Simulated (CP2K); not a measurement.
**GaP in CP2K: the effect of functional**

The system is GaP.

```
Ga P
1.0
     3.84172    0.00000    0.00000
    -1.92086    3.32703    0.00000
     0.00000    0.00000    6.33293
Ga P
2 2
Direct
  0.33333 0.66667 0.00005
  0.66667 0.33333 0.50005
  0.33333 0.66667 0.37395
  0.66667 0.33333 0.87395
```

Measurements of this composition are mostly on another form, of space group No. 216.

Alike in all runs:

- Program: CP2K 2026.2
- Potentials or basis: POTENTIAL_UZH Ga GTH-PBE-q13, P GTH-PBE-q5; TZVP-MOLOPT-PBE-GTH basis
- Density cutoff: 9184 eV
- k mesh: 8 × 8 × 4
- Occupations: fermi-dirac, width 0.05 eV
- Spin: no spin polarisation

```csv
functional,gap on the mesh (eV),pressure (GPa)
LDA,1.15,-1.1
PBEsol,1.24,0.3
OLYP,1.56,3.0
rev-vdW-DF2,?,?
HLE16,1.92,-9.2
M06-L,1.73,2.8
```

**Question.** What does the run with functional rev-vdW-DF2 give?

**Answer.** gap on the mesh 1.30 eV; pressure 2.3 GPa.

Caveats: the potentials were made for another functional, which shifts forces and pressure; the basis of atomic orbitals isn't converged, which shifts pressures, moduli and gaps; the potentials were made for a functional far from this one (some runs).

A k mesh can miss the band edges.

Runs at the PBE level aren't shown here.

Wall-clock times with 4 atoms in the input: LDA band structure, 72 s; PBEsol band structure, 74 s; rev-vdW-DF2 single point, 89 s; OLYP single point, 1.7 min; HLE16 single point, 1.7 min; M06-L band structure, 3.4 min. They ran on one thread of Arm Neoverse V2. This isn't a like-for-like benchmark. The hosts were shared, so the times are rough.
